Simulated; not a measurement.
# TiPd: the effect of functional

Crystal: TiPd.

```xyz
2
Lattice="2.7958 0.0000 0.0000 0.0000 2.7958 0.0000 0.0000 0.0000 3.8398" Properties=species:S:1:pos:R:3 pbc="T T T"
Pd    1.3979    1.3979    1.9199
Ti    0.0000    0.0000    0.0000
```

The cell comes from a database or a generator and needn't be the stable form of this composition.

The cell isn't the ideal one: volume scaled by 0.98.

Alike in all runs:

* Program: an electronic-structure code
* Task: single point
* Potentials or basis: all-electron LAPW, scalar-relativistic
* Cutoff: 257 eV (chosen from the basis error)
* Basis error allowed: 0.001 eV/atom
* k mesh: 9 × 9 × 7
* Occupations: fermi-dirac, width 0.05 eV
* Spin: no spin polarisation

```tsv
functional	pressure (GPa)
LDA	-5.9
PBEsol	?
r2SCAN	3.4
```

Q: What does the run with functional PBEsol give?

A: Pressure -0.7 GPa.

Runs at the PBE level aren't shown here.

Wall times with 2 atoms in the input: PBEsol single point, 22 s; LDA single point, 25 s; r2SCAN single point, 26 s. They ran on one thread of Intel Xeon at 2.7 GHz. This isn't a like-for-like benchmark. The hosts were shared with other jobs. The program was a development build.
